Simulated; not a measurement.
The system is NiSe (Sederholmite).

```xyz
4
Lattice="3.6613 0.0000 0.0000 -1.8307 3.1708 0.0000 0.0000 0.0000 5.3562" Properties=species:S:1:pos:R:3 pbc="T T T"
Se    1.8307    1.0569    4.0171
Se    0.0000    2.1139    1.3391
Ni    0.0000    0.0000    2.6781
Ni    0.0000    0.0000    0.0000
```

```yaml
Program: an electronic-structure code
Task: relaxation of cell and atoms
Functional: PBEsol
Dispersion: D3(BJ)
Potentials_or_basis: built-in PAW
Cutoff: "420 eV (not typed: the program's choice for these potentials)"
k_mesh: 8 × 8 × 5
Occupations: fermi-dirac, width 0.05 eV
Spin: collinear spin, ferromagnetic start
Starting_moments: "[0.0, 0.0, 1.0, 1.0] μB"
```

At the start: volume 15.55 Å³/atom.

Q: Where does the relaxation end?

A: It ends after 5 steps and the volume is 14.31 Å³/atom (-7.9 %); space group P6_3/mmc (No. 194, to 0.05 Å); moment 0.00 μB per cell.

The path:
| step | energy change (eV) | largest force (eV/Å) | volume (Å³) |
| --- | --- | --- | --- |
| 1 | 0.0000 | 0.0000 | 62.18 |
| 2 | -0.1682 | 0.0000 | 58.18 |
| 3 | -0.1789 | 0.0000 | 57.05 |
| 4 | -0.1792 | 0.0000 | 57.24 |
| 5 | -0.1778 | 0.0000 | 57.24 |

Final structure:
```
Se Ni
1.0
     3.60804    0.00000    0.00000
    -1.80402    3.12465    0.00000
     0.00000    0.00000    5.07766
Se Ni
2 2
Cartesian
  1.8040 1.0416 3.8082
  0.0000 2.0831 1.2694
  0.0000 0.0000 2.5388
  0.0000 0.0000 0.0000
```

Caveat: the plane-wave basis is chosen anew once the cell has moved, so the energies of steps on either side of that aren't comparable; the PAW data sets come from PBE, with cores solved anew for the run's functional, which leaves a small shift of forces and pressure; the starting moments weren't kept.

Time and hardware: the PBEsol+D3(BJ) cell relaxation behind this (4 atoms in its input) needed 22 s on 2 threads of Intel Xeon Platinum 8488C (Sapphire Rapids), with a peak memory of 0.51 GiB. Command: `dft run input.yaml --threads 2 --pin off --max-ram 5632MiB --backend cpu --events-out ev --progress --plain --runs-dir out`. The host was shared with other jobs. The program was a development build.
